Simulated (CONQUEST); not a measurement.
Runs of CONQUEST 1.3 on TlCl. Symmetry: Pm-3m, No. 221, cubic system. The conventional cell has a = 3.834 Å, b = 3.834 Å, c = 3.834 Å, α = 90.00°, β = 90.00°, γ = 90.00°. Around Tl (site symmetry m-3m) lie 8 Cl at 3.32 Å. Cl (site symmetry m-3m) has 8 Tl at 3.32 Å as nearest neighbours. 

```tsv
task	level	potentials or basis	spin	cell	k mesh	smearing	other keys	gap on the mesh (eV)	pressure (GPa)	moment (μB)
single point	PBE	PseudoDojo NC PBE, DZP, grid cutoff 120 Ha	off	atoms moved at random, drawn with an rms of 0.05 Å	7 × 7 × 7	fermi-dirac 0.05 eV	-	2.61	1.1	-
single point	PBEsol	PseudoDojo NC PBEsol, DZP, grid cutoff 80 Ha	collinear, ferromagnetic start	volume scaled by 1.04	5 × 5 × 5	fermi-dirac 0.1 eV	-	2.89	-2.6	0.00
single point	LDA-VWN	PseudoDojo NC LDA, DZP, grid cutoff 120 Ha	collinear, random start	volume scaled by 0.92	5 × 5 × 5	methfessel-paxton of order 1 0.2 eV	-	2.80	-0.8	0.00
single point	PBE	PseudoDojo NC PBE, DZP, grid cutoff 120 Ha	off	as given	7 × 7 × 7	fermi-dirac 0.05 eV	-	2.61	1.2	-
band structure	revPBE	PseudoDojo NC PBE, DZP, grid cutoff 80 Ha	collinear, ferromagnetic start	as given	5 × 5 × 5	fermi-dirac 0.027 eV	-	-	-	0.00
single point	WC	PseudoDojo NC PBEsol, SZP, grid cutoff 120 Ha	collinear, zero start	volume scaled by 1.15	4 × 4 × 4	fermi-dirac 0.05 eV	-	(c)	(a)	0.00
single point	revPBE	PseudoDojo NC PBE, DZP, grid cutoff 80 Ha	collinear, ferromagnetic start	as given	5 × 5 × 5	fermi-dirac 0.027 eV	-	3.07	(b)	0.00
band structure	PBEsol	PseudoDojo NC PBEsol, DZP, grid cutoff 80 Ha	collinear, ferromagnetic start	volume scaled by 1.04	5 × 5 × 5	fermi-dirac 0.1 eV	-	-	-	0.00
```

Q: Estimate the missing entries.

A: (a) -3.9; (b) 2.6; (c) 2.32.

Caveats: the basis of atomic orbitals isn't converged, which shifts pressures, moduli and gaps; spin-orbit coupling is left out, which as a rule narrows the gap of such compounds by several tenths of an eV (some runs); an odd mesh through Γ misses points on the zone boundary, where band edges often lie (some runs); the potentials were made for another functional, which shifts forces and pressure (some runs); spin-orbit coupling is left out, which moves the levels of the heavy elements (some runs); the atomic basis is small (some runs).

A k mesh can miss the band edges, and the runs leave out spin-orbit coupling on Tl.

Wall-clock times: PBEsol band structure, 4.5 s; revPBE band structure, 5.1 s; WC single point, 16 s; PBE single point (2 runs), 23 s each; PBEsol single point, 25 s; LDA-VWN single point, 25 s; revPBE single point, 25 s. They ran on one thread of Intel Xeon 6975P-C (Granite Rapids) or Intel Xeon Platinum 8559C (Emerald Rapids). Launch command of the longest: `OMP_NUM_THREADS=1 Conquest`. This isn't a like-for-like benchmark. The hosts were shared, so the times are rough.
